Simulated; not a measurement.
## LiPt: 15 steps of 3.0 fs from 800 K

Level of theory: DFT, LDA, all-electron LAPW, scalar-relativistic.

Command: `dft run input.yaml --threads 2 --pin off --max-ram 4096MiB --backend cpu --events-out ev --progress --plain --runs-dir out` The run took 19 min on 2 threads of Intel(R) Xeon(R) Platinum 8259CL CPU @ 2.50GHz (Skylake/Cascade Lake), on a shared host, peak memory 0.91 GiB.

```yaml
crystal:
  lattice:
    - [5.492553298, 0.0, 0.0]
    - [-1.3731383245, 2.3783453438, 0.0]
    - [0.0, 0.0, 4.17046502]
  atoms:
    - { symbol: Li, position: [0.0, 0.0, 0.5] }
    - { symbol: Li, position: [0.5, 0.0, 0.5] }
    - { symbol: Pt, position: [0.3333333333, 0.3333333333, 0.0] }
    - { symbol: Pt, position: [0.8333333333, 0.3333333333, 0.0] }
kpoints:
  mp_grid: { grid: [4, 8, 5] }
scf:
  occupations: { method: fermi_dirac, width: 0.08 }
hamiltonian:
  xc: lda
  pseudopotentials: { kind: all_electron, lapw: { basis_error: 0.001 } }
output:
  forces: true
  stress: true
md:
  timestep: 3.0
  n_steps: 15
  ensemble: nve
  temperature: 800
  initial_velocities: maxwell_boltzmann
  seed: 941511
```

No spin–orbit coupling, which matters for the heavy atoms here.

Structure from Materials Project entry mp-11807 (possibly hypothetical).

Each frame lists Cartesian positions (Å) and forces (eV/Å). Free energies count from the first step, -1001764.6344 eV.

Step 0 (t = 0.0 fs): E = 0.0 meV, T = 800 K, conserved energy 0.0 meV

```
Li    0.0000    0.0000    2.0852     0.000   0.000   0.000
Li    2.7463    0.0000    2.0852     0.000   0.000   0.000
Pt    1.3731    0.7928    0.0000     0.000   0.000   0.000
Pt    4.1194    0.7928    0.0000     0.000   0.000   0.000
```

Step 1 (t = 3.0 fs): E = +6.0 meV, T = 785 K, conserved energy 0.0 meV

```
Li    0.0364    0.0303    2.1056    -0.059  -0.044  -0.090
Li    2.7734    0.0221    2.1164    -0.013  -0.013  -0.139
Pt    1.3780    0.7954   -0.0009    -0.049  -0.023   0.121
Pt    4.1123    0.7883   -0.0010     0.122   0.080   0.108
```

Step 2 (t = 6.0 fs): E = +23.5 meV, T = 740 K, conserved energy +0.1 meV

```
Li    0.0721    0.0601    2.1248    -0.123  -0.088  -0.174
Li    2.8004    0.0441    2.1459    -0.032  -0.028  -0.277
Pt    1.3829    0.7980   -0.0017    -0.098  -0.048   0.236
Pt    4.1052    0.7839   -0.0019     0.254   0.163   0.215
```

Step 3 (t = 9.0 fs): E = +50.7 meV, T = 670 K, conserved energy +0.3 meV

```
Li    0.1063    0.0887    2.1418    -0.188  -0.129  -0.250
Li    2.8269    0.0658    2.1719    -0.058  -0.045  -0.408
Pt    1.3877    0.8006   -0.0024    -0.149  -0.075   0.339
Pt    4.0982    0.7795   -0.0027     0.395   0.249   0.318
```

Step 4 (t = 12.0 fs): E = +84.4 meV, T = 584 K, conserved energy +0.5 meV

```
Li    0.1381    0.1158    2.1557    -0.251  -0.167  -0.314
Li    2.8527    0.0869    2.1928    -0.092  -0.065  -0.524
Pt    1.3924    0.8031   -0.0030    -0.200  -0.103   0.425
Pt    4.0914    0.7753   -0.0034     0.543   0.336   0.412
```

Step 5 (t = 15.0 fs): E = +120.1 meV, T = 493 K, conserved energy +0.8 meV

```
Li    0.1668    0.1407    2.1657    -0.307  -0.200  -0.362
Li    2.8774    0.1071    2.2071    -0.131  -0.087  -0.615
Pt    1.3971    0.8056   -0.0034    -0.254  -0.134   0.488
Pt    4.0849    0.7711   -0.0038     0.692   0.421   0.490
```

Step 6 (t = 18.0 fs): E = +153.3 meV, T = 408 K, conserved energy +1.1 meV

```
Li    0.1916    0.1632    2.1712    -0.355  -0.225  -0.391
Li    2.9004    0.1263    2.2137    -0.174  -0.110  -0.673
Pt    1.4016    0.8080   -0.0035    -0.309  -0.167   0.521
Pt    4.0786    0.7672   -0.0041     0.837   0.502   0.543
```

Step 7 (t = 21.0 fs): E = +179.9 meV, T = 340 K, conserved energy +1.2 meV

```
Li    0.2120    0.1828    2.1718    -0.390  -0.242  -0.398
Li    2.9213    0.1441    2.2120    -0.216  -0.131  -0.686
Pt    1.4060    0.8104   -0.0034    -0.366  -0.202   0.521
Pt    4.0727    0.7635   -0.0042     0.972   0.576   0.563
```

Step 8 (t = 24.0 fs): E = +197.8 meV, T = 294 K, conserved energy +1.2 meV

```
Li    0.2275    0.1994    2.1673    -0.411  -0.252  -0.380
Li    2.9395    0.1602    2.2016    -0.255  -0.150  -0.649
Pt    1.4103    0.8127   -0.0031    -0.425  -0.238   0.486
Pt    4.0673    0.7601   -0.0039     1.091   0.640   0.542
```

Step 9 (t = 27.0 fs): E = +207.0 meV, T = 269 K, conserved energy +1.1 meV

```
Li    0.2379    0.2128    2.1582    -0.417  -0.253  -0.338
Li    2.9544    0.1745    2.1831    -0.288  -0.166  -0.560
Pt    1.4143    0.8148   -0.0026    -0.488  -0.276   0.419
Pt    4.0623    0.7569   -0.0035     1.193   0.696   0.478
```

Step 10 (t = 30.0 fs): E = +210.2 meV, T = 260 K, conserved energy +0.8 meV

```
Li    0.2430    0.2231    2.1448    -0.410  -0.248  -0.274
Li    2.9658    0.1867    2.1576    -0.317  -0.180  -0.423
Pt    1.4182    0.8169   -0.0019    -0.553  -0.315   0.325
Pt    4.0579    0.7541   -0.0028     1.280   0.743   0.373
```

Step 11 (t = 33.0 fs): E = +211.2 meV, T = 257 K, conserved energy +0.6 meV

```
Li    0.2430    0.2303    2.1279    -0.392  -0.237  -0.194
Li    2.9732    0.1966    2.1269    -0.342  -0.192  -0.248
Pt    1.4218    0.8188   -0.0010    -0.621  -0.355   0.210
Pt    4.0541    0.7516   -0.0020     1.356   0.784   0.232
```

Step 12 (t = 36.0 fs): E = +213.8 meV, T = 250 K, conserved energy +0.4 meV

```
Li    0.2381    0.2345    2.1087    -0.365  -0.223  -0.104
Li    2.9763    0.2042    2.0930    -0.365  -0.204  -0.049
Pt    1.4251    0.8205   -0.0001    -0.692  -0.394   0.084
Pt    4.0508    0.7494   -0.0010     1.423   0.821   0.069
```

Step 13 (t = 39.0 fs): E = +220.1 meV, T = 234 K, conserved energy +0.4 meV

```
Li    0.2287    0.2359    2.0881    -0.333  -0.207  -0.010
Li    2.9749    0.2091    2.0585    -0.386  -0.216   0.158
Pt    1.4281    0.8221    0.0009    -0.764  -0.431  -0.046
Pt    4.0482    0.7476    0.0000     1.483   0.854  -0.103
```

Step 14 (t = 42.0 fs): E = +230.0 meV, T = 209 K, conserved energy +0.6 meV

```
Li    0.2150    0.2348    2.0674    -0.296  -0.190   0.081
Li    2.9686    0.2114    2.0259    -0.403  -0.228   0.357
Pt    1.4308    0.8235    0.0019    -0.835  -0.466  -0.171
Pt    4.0462    0.7462    0.0009     1.533   0.884  -0.267
```

Step 15 (t = 45.0 fs): E = +240.6 meV, T = 182 K, conserved energy +0.9 meV

```
Li    0.1977    0.2312    2.0478    -0.256  -0.173   0.165
Li    2.9573    0.2109    1.9979    -0.410  -0.236   0.527
Pt    1.4331    0.8246    0.0027    -0.904  -0.497  -0.283
Pt    4.0450    0.7452    0.0017     1.570   0.906  -0.409
```

(1) What is the mean temperature over the last 8 frames?

## Answers

(1) 244 K; so short a run of so small a cell isn't equilibrated.
